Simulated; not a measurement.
**Relaxing Zr3Rh5**

All numbers below come from an electronic-structure code, DFT PBE, scalar-relativistic, plane waves, PAW. Cutoff 420 eV, Γ-centred k mesh, Gaussian smearing, no spin polarisation in the final step.

The start is a database structure of Zr3Rh5, space group Cmcm (No. 63).

```yaml
crystal:
  lattice:
    - [4.36103, -3.50128, 0.00000]
    - [4.36103, 3.50128, 0.00000]
    - [0.00000, 0.00000, 8.63496]
  atoms:
    - { symbol: Zr, position: [0.43634, 0.56366, 0.75000] }
    - { symbol: Zr, position: [0.56366, 0.43634, 0.25000] }
    - { symbol: Zr, position: [0.20739, 0.20739, 0.50000] }
    - { symbol: Zr, position: [0.79261, 0.79261, 0.00000] }
    - { symbol: Zr, position: [0.79261, 0.79261, 0.50000] }
    - { symbol: Zr, position: [0.20739, 0.20739, 0.00000] }
    - { symbol: Rh, position: [0.28829, 0.71171, 0.02588] }
    - { symbol: Rh, position: [0.28829, 0.71171, 0.47412] }
    - { symbol: Rh, position: [0.71171, 0.28829, 0.97412] }
    - { symbol: Rh, position: [0.71171, 0.28829, 0.52588] }
    - { symbol: Rh, position: [0.50572, 0.02410, 0.75000] }
    - { symbol: Rh, position: [0.49428, 0.97590, 0.25000] }
    - { symbol: Rh, position: [0.98767, 0.01233, 0.25000] }
    - { symbol: Rh, position: [0.01233, 0.98767, 0.75000] }
    - { symbol: Rh, position: [0.97590, 0.49428, 0.75000] }
    - { symbol: Rh, position: [0.02410, 0.50572, 0.25000] }
```

Steps on the 8×8×6 mesh (16 atoms). 4 of 5 steps are shown, and the free energy counts from the last. Trial steps that were taken back and renewals of the plane-wave basis can be among the rows.

```tsv
step	ΔF (meV/atom)	V (Å³/atom)	P (GPa)	largest force component (eV/Å)
1	2.3	16.48	2.91	0.086
2	9.5	17.26	-5.33	0.031
3	0.1	16.74	-0.15	0.016
5	0.0	16.73	-0.01	0.007
```

A final relaxation ran on a 8×8×6 mesh. The relaxed crystal, Cmcm (No. 63):

Space group Cmcm (No. 63). a = 8.763 Å, b = 7.042 Å, c = 8.677 Å, α = 90.00°, β = 90.00°, γ = 90.00°
| atom | site | symmetry | x | y | z |
| --- | --- | --- | --- | --- | --- |
| Zr | 4c | m2m | 0.5000 | 0.0643 | 0.7500 |
| Zr | 8e | 2.. | 0.2079 | 0.0000 | 0.5000 |
| Rh | 8f | m.. | 0.5000 | 0.2118 | 0.0261 |
| Rh | 8g | ..m | 0.2650 | 0.7590 | 0.7500 |
| Rh | 4c | m2m | 0.5000 | 0.5128 | 0.2500 |

For Zr3Rh5, the volume per atom is 16.73 Å³ and the density is 9.78 g/cm³. The energy over the elements is -0.81 eV/atom. The gap on the 8×8×6 mesh is 0 eV (a metal).

The zero of energy is the elements' standard structures at the same level; no fitted shifts are applied.

The final run used a 8×8×6 mesh on its 16-atom cell and 0.10 eV smearing. For metals, differences of a few meV/atom aren't resolved.

A structure relaxed within its symmetry needn't be a true minimum.

Cost: 2 runs of about 22 core-minutes in all, on Arm Neoverse V2 (shared hosts).